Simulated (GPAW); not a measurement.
# PbO2 (Fm-3m) in GPAW: further runs

One crystal, PbO2, is run at these levels: PBEsol; tasks: relaxation of cell and atoms.

Program: GPAW 26.7.0. These are calculated values, not measurements. Logs are shortened: lines on timing, memory, paths and dates and some standing lists are left out, and cuts for length are marked. The log counts tension as positive stress, the text compression.

## (1) The structure

The structure is cubic, space group Fm-3m (No. 225). The conventional cell has a = 5.404 Å, b = 5.404 Å, c = 5.404 Å, α = 90.00°, β = 90.00°, γ = 90.00°. Pb (site symmetry m-3m) is surrounded by 8 O at 2.34 Å. O (site symmetry -43m) has 4 Pb at 2.34 Å as nearest neighbours.

The cell comes from a database or a generator and needn't be the stable form of this composition.

## (2) Relaxation of cell and atoms, PBEsol, target pressure 20 GPa, at which the enthalpy is minimised

run.py

```python
from ase import Atoms
from ase.filters import FrechetCellFilter
from ase.io import write
from ase.optimize import BFGS
from ase.units import GPa
from gpaw import GPAW, PW, setup_paths

setup_paths.insert(0, '.')

atoms = Atoms(['Pb', 'O', 'O'],
              cell=[[0.0, 2.701992, 2.701992],
                    [2.701992, 0.0, 2.701992],
                    [2.701992, 2.701992, 0.0]],
              scaled_positions=[[0.0, 0.0, 0.0],
                                [0.75, 0.75, 0.75],
                                [0.25, 0.25, 0.25]],
              pbc=True)

calc = GPAW(mode=PW(800),
            xc='PBEsol',
            kpts={'size': (9, 9, 9), 'gamma': True},
            occupations={'name': 'fermi-dirac', 'width': 0.05},
            nbands=24,
            convergence={'density': 1e-05, 'forces': 0.0001},
            maxiter=150,
            txt='gpaw.txt')
atoms.calc = calc
opt = BFGS(FrechetCellFilter(atoms, scalar_pressure=20 * GPa), trajectory='relax.traj', logfile='-')
done = opt.run(fmax=0.02, steps=60)
calc.write('gs.gpw')
write('result.traj', atoms)
print('Converged:', done)
print('Cell:', atoms.cell.cellpar().round(4))
print('Volume:', round(atoms.get_volume(), 4))
print(atoms.get_scaled_positions().round(5))
```

Potentials or basis: PAW data sets generated in the run's folder for this functional, pw.

The run is started by

```console
gpaw-setup -f PBEsol O Pb
OMP_NUM_THREADS=1 python run.py
```

gpaw.txt:

```text
__  _  _
 | _ |_)|_||  |
 |__||  | ||/\| - 26.7.0

Input parameters:
  mode=PW(ecut=800.0),
  convergence={'density': 1e-05, 'forces': 0.0001},
  kpts=MonkhorstPack(size=(9, 9, 9), gamma=True),
  maxiter=150,
  nbands=24,
  occupations=Occupations(name='fermi-dirac', width=0.05),
  xc=XC(name='PBEsol')

Diagonalizing LCAO Hamiltonian
Converting LCAO to pw mode

                    O

           O

       Pb

Atoms  # Å, Bohr magnetons
|   | symbol |        x |        y |        z |    initial magnetic moments |
|---|--------|----------|----------|----------|-----------------------------|
| 0 |     Pb | 0.000000 | 0.000000 | 0.000000 | ( 0.0000,  0.0000,  0.0000) |
| 1 |      O | 4.052988 | 4.052988 | 4.052988 | ( 0.0000,  0.0000,  0.0000) |
| 2 |      O | 1.350996 | 1.350996 | 1.350996 | ( 0.0000,  0.0000,  0.0000) |

Unit cell  # Å
| periodic |        x |        y |        z |  lengths |    angles |
|----------|----------|----------|----------|----------|-----------|
|      yes | 0.000000 | 2.701992 | 2.701992 | 3.821194 | 60.000000 |
|      yes | 2.701992 | 0.000000 | 2.701992 | 3.821194 | 60.000000 |
|      yes | 2.701992 | 2.701992 | 0.000000 | 3.821194 | 60.000000 |

Number of symmetries: 48
Symmetry operations  # r_c * U_cc + t_c -> r_c
|    | kind |            matrix            |
|----|------|------------------------------|
|  0 |  σ   |  1, 0, 0,  1, 0,-1,  1,-1, 0 |
|  1 |  C2  |  1, 0, 0,  1,-1, 0,  1, 0,-1 |
|  2 |  E   |  1, 0, 0,  0, 1, 0,  0, 0, 1 |
|  3 |  σ   |  1, 0, 0,  0, 0, 1,  0, 1, 0 |
|  4 |  C4  |  1, 0,-1,  1, 0, 0,  1,-1, 0 |
|  5 |  S6  |  1, 0,-1,  1,-1, 0,  1, 0, 0 |
|  6 |  σ   |  1, 0,-1,  0, 1,-1,  0, 0,-1 |
|  7 |  C3  |  1, 0,-1,  0, 0,-1,  0, 1,-1 |
|  8 |  S6  |  1,-1, 0,  1, 0, 0,  1, 0,-1 |
|  9 |  C4  |  1,-1, 0,  1, 0,-1,  1, 0, 0 |
| 10 |  C3  |  1,-1, 0,  0,-1, 1,  0,-1, 0 |
| 11 |  σ   |  1,-1, 0,  0,-1, 0,  0,-1, 1 |
| 12 |  σ   |  0, 1, 0,  1, 0, 0,  0, 0, 1 |
| 13 |  C4  |  0, 1, 0,  0, 1,-1, -1, 1, 0 |
[... 220 lines left out ...]
|         20 |        26.341 |     0.000 |
|         21 |        26.341 |     0.000 |
|        ... |               |           |
|         23 |        27.886 |     0.000 |

No gap
No difference between direct/indirect transitions

Stress tensor  # eV/Ang^3
|        x |         y |         z |
|----------|-----------|-----------|
| 0.044380 |  0.000000 |  0.000000 |
| 0.000000 |  0.044380 | -0.000000 |
| 0.000000 | -0.000000 |  0.044380 |

Forces  # eV/Ang
|        x |        y |        z |
|----------|----------|----------|
|  0.00000 |  0.00000 |  0.00000 |  # Pb   0
| -0.00000 |  0.00000 | -0.00000 |  # O    1
| -0.00000 | -0.00000 |  0.00000 |  # O    2

Interpolating wave functions to new cell

                    O

           O

       Pb

Atoms  # Å, Bohr magnetons
|   | symbol |        x |        y |        z |    initial magnetic moments |
|---|--------|----------|----------|----------|-----------------------------|
| 0 |     Pb | 0.000000 | 0.000000 | 0.000000 | ( 0.0000,  0.0000,  0.0000) |
| 1 |      O | 4.010267 | 4.010267 | 4.010267 | ( 0.0000,  0.0000,  0.0000) |
| 2 |      O | 1.336756 | 1.336756 | 1.336756 | ( 0.0000,  0.0000,  0.0000) |

Unit cell  # Å
| periodic |        x |         y |        z |  lengths |    angles |
|----------|----------|-----------|----------|----------|-----------|
|      yes | 0.000000 |  2.673511 | 2.673511 | 3.780916 | 60.000000 |
|      yes | 2.673511 | -0.000000 | 2.673511 | 3.780916 | 60.000000 |
|      yes | 2.673511 |  2.673511 | 0.000000 | 3.780916 | 60.000000 |

Number of symmetries: 48
Symmetry operations  # r_c * U_cc + t_c -> r_c
|    | kind |            matrix            |
|----|------|------------------------------|
|  0 |  σ   |  1, 0, 0,  1, 0,-1,  1,-1, 0 |
|  1 |  C2  |  1, 0, 0,  1,-1, 0,  1, 0,-1 |
|  2 |  E   |  1, 0, 0,  0, 1, 0,  0, 0, 1 |
|  3 |  σ   |  1, 0, 0,  0, 0, 1,  0, 1, 0 |
|  4 |  C4  |  1, 0,-1,  1, 0, 0,  1,-1, 0 |
|  5 |  S6  |  1, 0,-1,  1,-1, 0,  1, 0, 0 |
|  6 |  σ   |  1, 0,-1,  0, 1,-1,  0, 0,-1 |
|  7 |  C3  |  1, 0,-1,  0, 0,-1,  0, 1,-1 |
|  8 |  S6  |  1,-1, 0,  1, 0, 0,  1, 0,-1 |
|  9 |  C4  |  1,-1, 0,  1, 0,-1,  1, 0, 0 |
| 10 |  C3  |  1,-1, 0,  0,-1, 1,  0,-1, 0 |
| 11 |  σ   |  1,-1, 0,  0,-1, 0,  0,-1, 1 |
| 12 |  σ   |  0, 1, 0,  1, 0, 0,  0, 0, 1 |
| 13 |  C4  |  0, 1, 0,  0, 1,-1, -1, 1, 0 |
[... 245 lines left out ...]
           O

       Pb

Atoms  # Å, Bohr magnetons
|   | symbol |         x |        y |         z |    initial magnetic moments |
|---|--------|-----------|----------|-----------|-----------------------------|
| 0 |     Pb | -0.000000 | 0.000000 | -0.000000 | ( 0.0000,  0.0000,  0.0000) |
| 1 |      O |  3.823540 | 3.823540 |  3.823540 | ( 0.0000,  0.0000,  0.0000) |
| 2 |      O |  1.274513 | 1.274513 |  1.274513 | ( 0.0000,  0.0000,  0.0000) |

Unit cell  # Å
| periodic |         x |         y |         z |  lengths |    angles |
|----------|-----------|-----------|-----------|----------|-----------|
|      yes | -0.000000 |  2.549027 |  2.549027 | 3.604869 | 60.000000 |
|      yes |  2.549027 | -0.000000 |  2.549027 | 3.604869 | 60.000000 |
|      yes |  2.549027 |  2.549027 | -0.000000 | 3.604869 | 60.000000 |

Number of symmetries: 48
Symmetry operations  # r_c * U_cc + t_c -> r_c
|    | kind |            matrix            |
|----|------|------------------------------|
|  0 |  σ   |  1, 0, 0,  1, 0,-1,  1,-1, 0 |
|  1 |  C2  |  1, 0, 0,  1,-1, 0,  1, 0,-1 |
|  2 |  E   |  1, 0, 0,  0, 1, 0,  0, 0, 1 |
|  3 |  σ   |  1, 0, 0,  0, 0, 1,  0, 1, 0 |
|  4 |  C4  |  1, 0,-1,  1, 0, 0,  1,-1, 0 |
|  5 |  S6  |  1, 0,-1,  1,-1, 0,  1, 0, 0 |
|  6 |  σ   |  1, 0,-1,  0, 1,-1,  0, 0,-1 |
|  7 |  C3  |  1, 0,-1,  0, 0,-1,  0, 1,-1 |
|  8 |  S6  |  1,-1, 0,  1, 0, 0,  1, 0,-1 |
|  9 |  C4  |  1,-1, 0,  1, 0,-1,  1, 0, 0 |
| 10 |  C3  |  1,-1, 0,  0,-1, 1,  0,-1, 0 |
| 11 |  σ   |  1,-1, 0,  0,-1, 0,  0,-1, 1 |
| 12 |  σ   |  0, 1, 0,  1, 0, 0,  0, 0, 1 |
| 13 |  C4  |  0, 1, 0,  0, 1,-1, -1, 1, 0 |
[... 245 lines left out ...]
           O

       Pb

Atoms  # Å, Bohr magnetons
|   | symbol |        x |        y |         z |    initial magnetic moments |
|---|--------|----------|----------|-----------|-----------------------------|
| 0 |     Pb | 0.000000 | 0.000000 | -0.000000 | ( 0.0000,  0.0000,  0.0000) |
| 1 |      O | 3.857258 | 3.857258 |  3.857258 | ( 0.0000,  0.0000,  0.0000) |
| 2 |      O | 1.285753 | 1.285753 |  1.285753 | ( 0.0000,  0.0000,  0.0000) |

Unit cell  # Å
| periodic |        x |         y |         z |  lengths |    angles |
|----------|----------|-----------|-----------|----------|-----------|
|      yes | 0.000000 |  2.571505 |  2.571505 | 3.636657 | 60.000000 |
|      yes | 2.571505 | -0.000000 |  2.571505 | 3.636657 | 60.000000 |
|      yes | 2.571505 |  2.571505 | -0.000000 | 3.636657 | 60.000000 |

Number of symmetries: 48
Symmetry operations  # r_c * U_cc + t_c -> r_c
|    | kind |            matrix            |
|----|------|------------------------------|
|  0 |  σ   |  1, 0, 0,  1, 0,-1,  1,-1, 0 |
|  1 |  C2  |  1, 0, 0,  1,-1, 0,  1, 0,-1 |
|  2 |  E   |  1, 0, 0,  0, 1, 0,  0, 0, 1 |
|  3 |  σ   |  1, 0, 0,  0, 0, 1,  0, 1, 0 |
|  4 |  C4  |  1, 0,-1,  1, 0, 0,  1,-1, 0 |
|  5 |  S6  |  1, 0,-1,  1,-1, 0,  1, 0, 0 |
|  6 |  σ   |  1, 0,-1,  0, 1,-1,  0, 0,-1 |
|  7 |  C3  |  1, 0,-1,  0, 0,-1,  0, 1,-1 |
|  8 |  S6  |  1,-1, 0,  1, 0, 0,  1, 0,-1 |
|  9 |  C4  |  1,-1, 0,  1, 0,-1,  1, 0, 0 |
| 10 |  C3  |  1,-1, 0,  0,-1, 1,  0,-1, 0 |
| 11 |  σ   |  1,-1, 0,  0,-1, 0,  0,-1, 1 |
| 12 |  σ   |  0, 1, 0,  1, 0, 0,  0, 0, 1 |
| 13 |  C4  |  0, 1, 0,  0, 1,-1, -1, 1, 0 |
[... 168 lines left out ...]
SCF iterations
|iter     | |      energy | eigst |  dens |force |
|---------|-|-------------|-------|-------|------|
|iter:   1| |  -17.449830 | -1.02 |       |      |
|iter:   2| |  -17.436740 | -3.34 | -1.73 |      |
|iter:   3| |  -17.387989 | -2.71 | -1.77 |      |
|iter:   4| |  -17.388219 | -3.90 | -2.55 |      |
|iter:   5| |  -17.388547c| -4.62 | -2.90 |      |
|iter:   6| |  -17.388638c| -4.97 | -3.27 |      |
|iter:   7| |  -17.388637c| -7.49c| -4.42 |      |
|iter:   8| |  -17.388637c| -8.17c| -4.82 |      |
|iter:   9| |  -17.388637c| -9.48c| -5.91c|      |
|iter:  10| |  -17.388637c|-10.02c| -6.42c|-16.26c|

Converged in 10 steps
Energy contributions relative to reference atoms: (reference = -571190.928133)

Energy contributions:
  Kinetic:          46.452616
  Coulomb:         -39.405636
  Zero:              0.090092
  External:          0.000000
  Xc:              -24.525025
  Entropy:          -0.001367
  Spinorbit:         0.000000
  ----------------------------
  Free energy:     -17.389320
  Extrapolated:    -17.388637
[... 31 lines left out ...]
Stress tensor  # eV/Ang^3
|         x |         y |         z |
|-----------|-----------|-----------|
| -0.118885 |  0.000000 | -0.000000 |
|  0.000000 | -0.118885 | -0.000000 |
| -0.000000 | -0.000000 | -0.118885 |

Forces  # eV/Ang
|        x |       y |        z |
|----------|---------|----------|
|  0.00000 | 0.00000 |  0.00000 |  # Pb   0
| -0.00000 | 0.00000 | -0.00000 |  # O    1
|  0.00000 | 0.00000 | -0.00000 |  # O    2

Interpolating wave functions to new cell

                   O

           O

       Pb

Atoms  # Å, Bohr magnetons
|   | symbol |        x |        y |         z |    initial magnetic moments |
|---|--------|----------|----------|-----------|-----------------------------|
| 0 |     Pb | 0.000000 | 0.000000 | -0.000000 | ( 0.0000,  0.0000,  0.0000) |
| 1 |      O | 3.852489 | 3.852489 |  3.852489 | ( 0.0000,  0.0000,  0.0000) |
| 2 |      O | 1.284163 | 1.284163 |  1.284163 | ( 0.0000,  0.0000,  0.0000) |

Unit cell  # Å
| periodic |        x |         y |         z |  lengths |    angles |
|----------|----------|-----------|-----------|----------|-----------|
|      yes | 0.000000 |  2.568326 |  2.568326 | 3.632161 | 60.000000 |
|      yes | 2.568326 | -0.000000 |  2.568326 | 3.632161 | 60.000000 |
|      yes | 2.568326 |  2.568326 | -0.000000 | 3.632161 | 60.000000 |

Number of symmetries: 48
Symmetry operations  # r_c * U_cc + t_c -> r_c
|    | kind |            matrix            |
|----|------|------------------------------|
|  0 |  σ   |  1, 0, 0,  1, 0,-1,  1,-1, 0 |
|  1 |  C2  |  1, 0, 0,  1,-1, 0,  1, 0,-1 |
|  2 |  E   |  1, 0, 0,  0, 1, 0,  0, 0, 1 |
|  3 |  σ   |  1, 0, 0,  0, 0, 1,  0, 1, 0 |
|  4 |  C4  |  1, 0,-1,  1, 0, 0,  1,-1, 0 |
|  5 |  S6  |  1, 0,-1,  1,-1, 0,  1, 0, 0 |
|  6 |  σ   |  1, 0,-1,  0, 1,-1,  0, 0,-1 |
|  7 |  C3  |  1, 0,-1,  0, 0,-1,  0, 1,-1 |
|  8 |  S6  |  1,-1, 0,  1, 0, 0,  1, 0,-1 |
|  9 |  C4  |  1,-1, 0,  1, 0,-1,  1, 0, 0 |
| 10 |  C3  |  1,-1, 0,  0,-1, 1,  0,-1, 0 |
| 11 |  σ   |  1,-1, 0,  0,-1, 0,  0,-1, 1 |
| 12 |  σ   |  0, 1, 0,  1, 0, 0,  0, 0, 1 |
| 13 |  C4  |  0, 1, 0,  0, 1,-1, -1, 1, 0 |
[... 232 lines left out ...]
Forces  # eV/Ang
|        x |        y |        z |
|----------|----------|----------|
|  0.00000 |  0.00000 | -0.00000 |  # Pb   0
| -0.00000 | -0.00000 | -0.00000 |  # O    1
|  0.00000 | -0.00000 |  0.00000 |  # O    2

# Writing to gs.gpw (mode='')
```

Run time: 1.8 min. Hardware: 1 thread of Arm Neoverse V2, shared host; peak memory 0.29 GiB.

Results:

```yaml
Free_energy: -17.3739 eV
Relaxed_volume: 11.29 Å³/atom
Relaxed_cell: a = 3.632 Å, b = 3.632 Å, c = 3.632 Å, α = 60.00°, β = 60.00°, γ = 60.00°
Space_group_after_relaxing_to_0.05_Å: Fm-3m (No. 225)
Energy_change_on_relaxing_the_enthalpy_is_what_falls: +53.4 meV/atom
Ionic_steps: 5
Pressure_after_relaxing: 20.0 GPa
Band_gap_on_the_k_mesh: none (metal or under the smearing width)
```

The path:
```csv
step,energy change (eV),largest force (eV/Å),pressure (GPa),volume (Å³)
1,0.0000,0.0000,-7.11,39.45
2,-0.0380,0.0000,-2.90,38.22
3,0.2691,0.0000,25.96,33.12
4,0.1447,0.0000,19.05,34.01
5,0.1601,0.0000,19.97,33.88
```

Final structure:
```cif
data_structure
_symmetry_space_group_name_H-M 'P 1'
_symmetry_Int_Tables_number 1
_cell_length_a 3.6322
_cell_length_b 3.6322
_cell_length_c 3.6322
_cell_angle_alpha 60.000
_cell_angle_beta 60.000
_cell_angle_gamma 60.000
_cell_volume 33.88
loop_
_atom_site_label
_atom_site_type_symbol
_atom_site_fract_x
_atom_site_fract_y
_atom_site_fract_z
_atom_site_occupancy
Pb1 Pb 0.00000 0.00000 0.00000 1
O1 O 0.75000 0.75000 0.75000 1
O2 O 0.25000 0.25000 0.25000 1
```

Caveat: the real-space grid changes only in steps as the cell moves. The run has no spin-orbit coupling, so splittings on Pb are missing.

## (3) Relaxation of cell and atoms, PBEsol, target pressure 30 GPa, at which the enthalpy is minimised

Changes to run.py since step 2:

```diff
@@ -27,3 +27,3 @@
 atoms.calc = calc
-opt = BFGS(FrechetCellFilter(atoms, scalar_pressure=20 * GPa), trajectory='relax.traj', logfile='-')
+opt = BFGS(FrechetCellFilter(atoms, scalar_pressure=30 * GPa), trajectory='relax.traj', logfile='-')
 done = opt.run(fmax=0.02, steps=60)
```

Potentials or basis: PAW data sets generated in the run's folder for this functional, pw.

The run is started by

```console
gpaw-setup -f PBEsol O Pb
OMP_NUM_THREADS=1 python run.py
```

It took 1.8 min on 1 thread of Arm Neoverse V2, shared host; peak memory 0.26 GiB.

The run converged. Its results:

| Item | Value |
| --- | --- |
| Free energy | -17.1854 eV |
| Relaxed volume | 10.89 Å³/atom |
| Relaxed cell | a = 3.588 Å, b = 3.588 Å, c = 3.588 Å, α = 60.00°, β = 60.00°, γ = 60.00° |
| Space group after relaxing (to 0.05 Å) | Fm-3m (No. 225) |
| Energy change on relaxing (the enthalpy is what falls) | +116.1 meV/atom |
| Ionic steps | 5 |
| Pressure after relaxing | 29.9 GPa |
| Band gap on the k mesh | none (metal or under the smearing width) |

Step by step:
```tsv
step	energy change (eV)	largest force (eV/Å)	pressure (GPa)	volume (Å³)
1	0.0000	0.0000	-7.11	39.45
2	-0.0433	0.0000	-1.17	37.77
3	0.5854	0.0000	40.62	31.60
4	0.3119	0.0000	28.14	32.87
5	0.3483	0.0000	29.93	32.67
```

Final structure:
```
Pb O
1.0
     0.00000    2.53736    2.53736
     2.53736    0.00000    2.53736
     2.53736    2.53736    0.00000
Pb O
1 2
Direct
  0.00000 0.00000 0.00000
  0.75000 0.75000 0.75000
  0.25000 0.25000 0.25000
```

Levels at points of the mesh, in eV from the Fermi level:
```tsv
k point	band 10	band 11	band 12	band 13	band 14	band 15	band 16	band 17
(0.00, 0.00, 0.00)	-2.41	-1.80	-1.80	-1.80	-1.24	7.17	7.17	7.17
```

Caveat: the real-space grid changes only in steps as the cell moves; the volume moved by over 15 % at a fixed basis, so the end points are rough.
